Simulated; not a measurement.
Set up this calculation, as the native input.

```yaml
Task: band structure
Functional: r2SCAN
Potentials_or_basis: built-in PAW
Cutoff: "500 eV (not typed: the program's choice for these potentials)"
k_mesh: 7 × 7 × 5
Occupations: fermi-dirac, width 0.05 eV
Spin: no spin polarisation
Path: "[[\"G\", \"M\", \"K\", \"G\", \"A\", \"L\", \"H\", \"A\"], [\"L\", \"M\"], [\"K\", \"H\"]]"
Points_for_each_segment_of_the_path: 14
```

TePd:

```
CELL_PARAMETERS angstrom
4.15210 0.00000 0.00000
-2.07605 3.59582 0.00000
0.00000 0.00000 5.67190
ATOMIC_POSITIONS crystal
Te 0.66667 0.33333 0.75000
Te 0.33333 0.66667 0.25000
Pd 0.00000 0.00000 0.50000
Pd 0.00000 0.00000 0.00000
```

The input as run:

input.yaml

```yaml
crystal:
  lattice:
    - [4.1521, 0.0, 0.0]
    - [-2.07605, 3.5958240791, 0.0]
    - [0.0, 0.0, 5.6719]
  atoms:
    - { symbol: Te, position: [0.6666666667, 0.3333333333, 0.75] }
    - { symbol: Te, position: [0.3333333333, 0.6666666667, 0.25] }
    - { symbol: Pd, position: [0.0, 0.0, 0.5] }
    - { symbol: Pd, position: [0.0, 0.0, 0.0] }
hamiltonian:
  xc: r2scan
  pseudopotentials: { kind: paw }
kpoints:
  mp_grid: { grid: [7, 7, 5] }
  band_path:
    path:
      - [[0.0, 0.0, 0.0], [0.5, 0.0, 0.0], [0.3333333333, 0.3333333333, 0.0], [0.0, 0.0, 0.0], [0.0, 0.0, 0.5], [0.5, 0.0, 0.5], [0.3333333333, 0.3333333333, 0.5], [0.0, 0.0, 0.5]]
      - [[0.5, 0.0, 0.5], [0.5, 0.0, 0.0]]
      - [[0.3333333333, 0.3333333333, 0.0], [0.3333333333, 0.3333333333, 0.5]]
    npoints: 14
scf:
  occupations: { method: fermi_dirac, width: 0.05 }
  n_extra_bands: 10
output:
  forces: true
  stress: true
  eigenvalues: true
  fatbands: false
```

Potentials or basis: built-in PAW.

Launch:

```console
$ dft run input.yaml --threads 2 --pin off --max-ram 5632MiB --backend cpu --events-out ev --progress --plain --runs-dir out
```

Results of the run:

```json
{"Pressure": "3.1 GPa", "Band gap on the k mesh": "none (metal or under the smearing width)"}
```

Caveat: spin-orbit coupling is left out, which moves the levels of the heavy elements; the PAW data sets come from PBE, with cores solved anew for the run's functional, which leaves a small shift of forces and pressure.

It took 4.7 s on 2 threads of AMD EPYC 9R45 96-Core Processor (Zen 5), with other jobs on the host, peak memory 0.69 GiB.
